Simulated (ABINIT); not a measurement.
# InTe (Pm-3m) in ABINIT: a series of runs

Aim: see how the results for InTe move with the level of theory and the settings. Levels: LDA, PBE. Tasks: relaxation of cell and atoms, single point.

Everything below comes from runs of ABINIT 10.8.3 (patched build). Logs are shortened: lines on timing, memory, paths and dates and some standing lists are left out, and cuts for length are marked. The log counts tension as positive stress, the text compression.

## 1. The structure

The structure is cubic, space group Pm-3m (No. 221). Conventional cell: a = 3.882 Å, b = 3.882 Å, c = 3.882 Å, α = 90.00°, β = 90.00°, γ = 90.00°. Te (site symmetry m-3m) has 8 In at 3.36 Å as nearest neighbours. In (site symmetry m-3m) has 8 Te at 3.36 Å as nearest neighbours.

The cell comes from a database or a generator and needn't be the stable form of this composition.

## 2. Relaxation of cell and atoms, LDA

The input, run.abi:

```
# Pseudopotentials
pp_dirpath "./"
pseudos "Te.LDA_PW-JTH.xml, In.LDA_PW-JTH_sp.xml"

# Structure
acell 3.882356 3.882356 3.882356 Angstrom
rprim
     1.0000000000     0.0000000000     0.0000000000
     0.0000000000     1.0000000000     0.0000000000
     0.0000000000     0.0000000000     1.0000000000
ntypat 2
znucl 52 49
natom 2
typat 1 2
chkprim 0
chksymtnons 0
tolsym 1.0e-6
xred
            1/2            1/2            1/2
            0.0            0.0            0.0

# Plane-wave basis
ecut 15.0
pawecutdg 30.0
ecutsm 0.5

# k points
kptopt 1
ngkpt 5 5 5
nshiftk 1
shiftk 0.0 0.0 0.0

# Exchange and correlation
ixc 7

# Bands and occupations
nband 9
occopt 3
tsmear 0.00183747

# SCF cycle
nstep 80
tolvrs 1.0e-10

# Output
iomode 3
prteig 0
prtebands 0
prtwf 0
prtden 0

# Relaxation
ionmov 2
optcell 2
ntime 50
tolmxf 2.0e-5
dilatmx 1.08
```

Potentials or basis: JTH PAW LDA v2.0 sp.

On the command line:

```sh
abinit run.abi > log 2>&1
```

run.abo:

```text
.Version 10.8.3 of ABINIT
 Symmetries : space group Pm -3 m (#221); Bravais cP (primitive cubic)
================================================================================
 Values of the parameters that define the memory need of the present run
     intxc =       0    ionmov =       2      iscf =      17    lmnmax =      13
     lnmax =       5     mgfft =      30  mpssoang =       3    mqgrid =    3001
     natom =       2  nloc_mem =       2    nspden =       1   nspinor =       1
    nsppol =       1      nsym =      48    n1xccc =       1    ntypat =       2
    occopt =       3   xclevel =       1
       mpw =        1390          nfft =       27000          nkpt =          10
 PAW method is used; the additional fine FFT grid is defined by:
   mgfftf=        40    nfftf =     64000
================================================================================
================================================================================

--------------------------------------------------------------------------------
------------- Echo of variables that govern the present computation ------------
--------------------------------------------------------------------------------
 -outvars: echo values of preprocessed input variables --------
            acell      7.3365895633E+00  7.3365895633E+00  7.3365895633E+00 Bohr
              amu      1.27600000E+02  1.14820000E+02
          chkprim           0
      chksymtnons           0
          dilatmx      1.08000000E+00
             ecut      1.50000000E+01 Hartree
           ecutsm      5.00000000E-01 Hartree
           ionmov           2
              ixc           7
         kptrlatt        5    0    0      0    5    0      0    0    5
          kptrlen      3.66829478E+01
            natom           2
            nband           9
            ngfft          30      30      30
          ngfftdg          40      40      40
             nkpt          10
            nstep          80
             nsym          48
            ntime          50
           ntypat           2
           occopt           3
          optcell           2
        pawecutdg      3.00000000E+01 Hartree
           prtden           0
        prtebands           0
           prteig           0
            prtwf           0
          spgroup         221
           tolmxf      2.00000000E-05
           tolsym      1.00000000E-06
           tolvrs      1.00000000E-10
           tsmear      1.83747000E-03 Hartree
            typat      1  2
           useylm           1
           xangst      1.9411780000E+00  1.9411780000E+00  1.9411780000E+00
                       0.0000000000E+00  0.0000000000E+00  0.0000000000E+00
            xcart      3.6682947816E+00  3.6682947816E+00  3.6682947816E+00
                       0.0000000000E+00  0.0000000000E+00  0.0000000000E+00
             xred      5.0000000000E-01  5.0000000000E-01  5.0000000000E-01
                       0.0000000000E+00  0.0000000000E+00  0.0000000000E+00
            znucl       52.00000   49.00000

================================================================================

 chkinp: Checking input parameters for consistency.

================================================================================
== DATASET  1 ==================================================================

--- !DatasetInfo
iteration_state: {dtset: 1, }
dimensions: {natom: 2, nkpt: 10, mband: 9, nsppol: 1, nspinor: 1, nspden: 1, mpw: 1390, }
cutoff_energies: {ecut:  15.0, pawecutdg:  30.0, }
electrons: {nelect:   9.00000000E+00, charge:   0.00000000E+00, occopt:   3.00000000E+00, tsmear:   1.83747000E-03, }
meta: {optdriver: 0, ionmov: 2, optcell: 2, iscf: 17, paral_kgb: 0, }
...

 Exchange-correlation functional for the present dataset will be:
  LDA: Perdew-Wang 92 LSD fit to Ceperley-Alder data - ixc=7
  J.P.Perdew and Y.Wang, PRB 45, 13244 (1992)

 Real(R)+Recip(G) space primitive vectors, cartesian coordinates (Bohr,Bohr^-1):
 R(1)=  7.3365896  0.0000000  0.0000000  G(1)=  0.1363031  0.0000000  0.0000000
 R(2)=  0.0000000  7.3365896  0.0000000  G(2)=  0.0000000  0.1363031  0.0000000
 R(3)=  0.0000000  0.0000000  7.3365896  G(3)=  0.0000000  0.0000000  0.1363031
 Unit cell volume ucvol=  3.9489594E+02 bohr^3
 Angles (23,13,12)=  9.00000000E+01  9.00000000E+01  9.00000000E+01 degrees

 Coarse grid specifications (used for wave-functions):

 getcut: wavevector=  0.0000  0.0000  0.0000  ngfft=  30  30  30
         ecut(hartree)=     17.496   => boxcut(ratio)=   2.17166

 Fine grid specifications (used for densities):

 getcut: wavevector=  0.0000  0.0000  0.0000  ngfft=  40  40  40
         ecut(hartree)=     34.992   => boxcut(ratio)=   2.04746

--- Pseudopotential description ------------------------------------------------
- pspini: atom type   1  psp file is ./Te.LDA_PW-JTH.xml
 Pseudopotential format is: paw10
 basis_size (lnmax)=  4 (lmn_size=  8), orbitals=   0   0   1   1
 Spheres core radius: rc_sph= 2.31107438
 Shapefunction is SIN type: shapef(r)=[sin(pi*r/rshp)/(pi*r/rshp)]**2
 Radius for shape functions =  2.10488624
 Compensation charge density is not taken into account in XC energy/potential

- pspini: atom type   2  psp file is ./In.LDA_PW-JTH_sp.xml
 Pseudopotential format is: paw10
 basis_size (lnmax)=  5 (lmn_size= 13), orbitals=   0   0   1   1   2
 Spheres core radius: rc_sph= 2.90115454
 Shapefunction is SIN type: shapef(r)=[sin(pi*r/rshp)/(pi*r/rshp)]**2
 Radius for shape functions =  2.20905649
 Compensation charge density is not taken into account in XC energy/potential

   1.22472594E+03                                ecore*ucvol(ha*bohr**3)
--------------------------------------------------------------------------------

================================================================================

=== [ionmov= 2] Broyden-Fletcher-Goldfarb-Shanno method (forces)
================================================================================

--- Iteration: ( 1/50) Internal Cycle: (1/1)
--------------------------------------------------------------------------------

---SELF-CONSISTENT-FIELD CONVERGENCE--------------------------------------------

--- !BeginCycle
iteration_state: {dtset: 1, itime: 1, icycle: 1, }
solver: {iscf: 17, nstep: 80, nline: 4, wfoptalg: 10, }
tolerances: {tolvrs: 1.00E-10, }
...
[... 455 lines left out ...]
  7.16687182999905E+00  0.00000000000000E+00  0.00000000000000E+00
  0.00000000000000E+00  7.16687182999905E+00  0.00000000000000E+00
  0.00000000000000E+00  0.00000000000000E+00  7.16687182999905E+00
 Unitary Cell Volume (ucvol) [Bohr^3]=  3.68119576118081E+02
 Angles (23,13,12)= [degrees]
  9.00000000000000E+01  9.00000000000000E+01  9.00000000000000E+01
 Lengths [Bohr]
  7.16687182999905E+00  7.16687182999905E+00  7.16687182999905E+00
 Stress tensor in cartesian coordinates (strten) [Ha/bohr^3]
  4.29436369867031E-08  0.00000000000000E+00  0.00000000000000E+00
  0.00000000000000E+00  4.29436369936420E-08  0.00000000000000E+00
  0.00000000000000E+00  0.00000000000000E+00  4.29436369936420E-08
 Total energy (etotal) [Ha]= -1.05678175353092E+01

 Difference of energy with previous step (new-old):
           Absolute (Ha)=-4.21854E-07
           Relative     =-3.99187E-08

 At Broyd/MD step   5, gradients are converged :
  max grad (force/stress) = 4.2944E-06 < tolmxf= 2.0000E-05 ha/bohr (free atoms)

================================================================================

 ----iterations are completed or convergence reached----

 Mean square residual over all n,k,spin=   35.494E-15; max=  10.150E-14
 reduced coordinates (array xred) for    2 atoms
       0.500000000000      0.500000000000      0.500000000000
       0.000000000000      0.000000000000      0.000000000000
 rms dE/dt=  0.0000E+00; max dE/dt=  0.0000E+00; dE/dt below (all hartree)
    1       0.000000000000      0.000000000000      0.000000000000
    2       0.000000000000      0.000000000000      0.000000000000

 cartesian coordinates (angstrom) at end:
    1      1.89627262166263     1.89627262166263     1.89627262166263
    2      0.00000000000000     0.00000000000000     0.00000000000000

 cartesian forces (hartree/bohr) at end:
    1     -0.00000000000000    -0.00000000000000    -0.00000000000000
    2     -0.00000000000000    -0.00000000000000    -0.00000000000000
 frms,max,avg= 0.0000000E+00 0.0000000E+00   0.000E+00  0.000E+00  0.000E+00 h/b

 cartesian forces (eV/Angstrom) at end:
    1     -0.00000000000000    -0.00000000000000    -0.00000000000000
    2     -0.00000000000000    -0.00000000000000    -0.00000000000000
 frms,max,avg= 0.0000000E+00 0.0000000E+00   0.000E+00  0.000E+00  0.000E+00 e/A
 length scales=  7.166871829999  7.166871829999  7.166871829999 bohr
              =  3.792545243325  3.792545243325  3.792545243325 angstroms
 Fermi (or HOMO) energy (hartree) =  -0.14826   Average Vxc (hartree)=  -0.37475
 Eigenvalues (hartree) for nkpt=  10  k points:
 kpt#   1, nband=  9, wtk=  0.00800, kpt=  0.0000  0.0000  0.0000 (reduced coord)
  -0.60956   -0.26534   -0.19926   -0.19926   -0.19926    0.00518    0.00518    0.13134
   0.13134
      occupation numbers for kpt#   1
   2.00000    2.00000    2.00000    2.00000    2.00000    0.00000    0.00000    0.00000
   0.00000
 prteigrs : prtvol=0 or 1, do not print more k-points.

--- !EnergyTerms
iteration_state     : {dtset: 1, itime: 5, icycle: 1, }
comment             : Components of total free energy in Hartree
kinetic             :  3.21484829132946E+00
hartree             :  5.36553818300110E-01
xc                  : -7.94392578920512E+00
Ewald energy        : -1.09216465154549E+01
psp_core            :  3.32697855645051E+00
local_psp           : -2.87224508604328E-01
PAW spherical_terms :  1.50759931983228E+00
internal            : -1.05668168273520E+01
'-kT*entropy'       : -1.00243767649677E-03
total_energy        : -1.05678192650285E+01
total_energy_eV     : -2.87565011798409E+02
...

--- !EnergyTermsDC
iteration_state     : {dtset: 1, itime: 5, icycle: 1, }
comment             : '"Double-counting" decomposition of free energy'
band_energy         : -2.92953296026947E+00
Ewald energy        : -1.09216465154549E+01
psp_core            :  3.32697855645051E+00
xc_dc               : -3.96482315156494E+00
PAW spherical_terms :  3.92220897320610E+00
internal            : -1.05668150976327E+01
'-kT*entropy'       : -1.00243767649677E-03
total_energy_dc     : -1.05678175353092E+01
total_energy_dc_eV  : -2.87564964730349E+02
...

--- !EnergyTermsWithPAWCore
iteration_state     : {dtset: 1, itime: 5, icycle: 1, }
comment             : 'Components of total free energy, including PAW core contributions'
Total energy        : -1.26655559926648E+04
Total energy DC     : -1.26655559909350E+04
Total energy (eV)   : -3.44647336136500E+05
Total energy DC (eV): -3.44647336089432E+05
...

 Cartesian components of stress tensor (hartree/bohr^3)
  sigma(1 1)=  4.29436370E-08  sigma(3 2)=  0.00000000E+00
  sigma(2 2)=  4.29436370E-08  sigma(3 1)=  0.00000000E+00
  sigma(3 3)=  4.29436370E-08  sigma(2 1)=  0.00000000E+00

-Cartesian components of stress tensor (GPa)         [Pressure= -1.2634E-03 GPa]
- sigma(1 1)=  1.26344542E-03  sigma(3 2)=  0.00000000E+00
- sigma(2 2)=  1.26344542E-03  sigma(3 1)=  0.00000000E+00
- sigma(3 3)=  1.26344542E-03  sigma(2 1)=  0.00000000E+00

== END DATASET(S) ==============================================================
================================================================================

 -outvars: echo values of variables after computation  --------
            acell      7.1668718300E+00  7.1668718300E+00  7.1668718300E+00 Bohr
           etotal     -1.0567817535E+01
            fcart     -0.0000000000E+00 -0.0000000000E+00 -0.0000000000E+00
                      -0.0000000000E+00 -0.0000000000E+00 -0.0000000000E+00
           strten      4.2943636987E-08  4.2943636994E-08  4.2943636994E-08
                       0.0000000000E+00  0.0000000000E+00  0.0000000000E+00
           xangst      1.8962726217E+00  1.8962726217E+00  1.8962726217E+00
                       0.0000000000E+00  0.0000000000E+00  0.0000000000E+00
             xred      5.0000000000E-01  5.0000000000E-01  5.0000000000E-01
                       0.0000000000E+00  0.0000000000E+00  0.0000000000E+00
 Calculation completed.
```

It took 14 s on 1 thread of Arm Neoverse V1, shared host; peak memory 0.08 GiB.

What came out:

```yaml
Free_energy: -287.5650 eV
Relaxed_volume: 27.27 Å³/atom
Relaxed_cell: a = 3.793 Å, b = 3.793 Å, c = 3.793 Å, α = 90.00°, β = 90.00°, γ = 90.00°
Space_group_after_relaxing_to_0.05_Å: Pm-3m (No. 221)
Energy_gained_by_relaxing: 19.9 meV/atom
Ionic_steps: 5
Pressure_after_relaxing: 0.0 GPa
Band_gap_on_the_k_mesh: none (metal or under the smearing width)
```

The path:
| step | energy change (eV) | largest force (eV/Å) | pressure (GPa) | volume (Å³) |
| --- | --- | --- | --- | --- |
| 1 | 0.0000 | 0.0000 | -2.98 | 58.52 |
| 2 | -0.0094 | 0.0000 | -2.66 | 57.99 |
| 3 | -0.0390 | 0.0000 | 0.51 | 54.03 |
| 4 | -0.0398 | 0.0000 | -0.06 | 54.61 |
| 5 | -0.0398 | 0.0000 | 0.00 | 54.55 |

Final structure:
```
CELL_PARAMETERS angstrom
3.79255 0.00000 0.00000
0.00000 3.79255 0.00000
0.00000 0.00000 3.79255
ATOMIC_POSITIONS crystal
Te 0.50000 0.50000 0.50000
In 0.00000 0.00000 0.00000
```

Caveat: this set keeps more shells in the core, which shifts pressures and gaps. Spin-orbit coupling is left out, which matters for the levels of Te.

## 3. Single point, LDA (cell relaxed)

The input, run.abi:

```
# Pseudopotentials
pp_dirpath "./"
pseudos "Te.LDA_PW-JTH.xml, In.LDA_PW-JTH_sp.xml"

# Structure
acell 3*1.0
rprim
     7.1668718378     0.0000000000     0.0000000000
     0.0000000000     7.1668718378     0.0000000000
     0.0000000000     0.0000000000     7.1668718378
ntypat 2
znucl 52 49
natom 2
typat 1 2
xred
     0.5000000000     0.5000000000     0.5000000000
     0.0000000000     0.0000000000     0.0000000000
chkprim 0
chksymtnons 0
tolsym 1.0e-6

# Plane-wave basis
ecut 408.170794 eV
pawecutdg 30.0

# k points
kptopt 1
ngkpt 5 5 5
nshiftk 1
shiftk 0.0 0.0 0.0

# Exchange and correlation
ixc 7

# Bands and occupations
nband 9
occopt 3
tsmear 0.00183747

# SCF cycle
nstep 100
tolvrs 1.0e-9

# Output
iomode 3
prtwf 0
prtden 0
prteig 0
prtebands 0
```

Potentials or basis: JTH PAW LDA v2.0 sp.

On the command line:

```sh
abinit run.abi > log 2>&1
```

Run time: 3.2 s. Hardware: 1 thread of Arm Neoverse V1, shared host; peak memory 0.07 GiB.

Results (log left out):

| Item | Value |
| --- | --- |
| Free energy | -287.5650 eV |
| Pressure | 0.0 GPa |
| Band gap on the k mesh | none (metal or under the smearing width) |
| Valence electrons inside the program's atomic spheres | Te 3.14; In 1.93 |

Levels at points of the mesh, in eV from the Fermi level:
```tsv
k point	band 1	band 2	band 3	band 4	band 5	band 6	band 7	band 8
(0.00, 0.00, 0.00)	-12.55	-3.19	-1.39	-1.39	-1.39	4.18	4.18	7.61
```

Caveat: this set keeps more shells in the core, which shifts pressures and gaps.

(Part 1 of 2 ends here.)
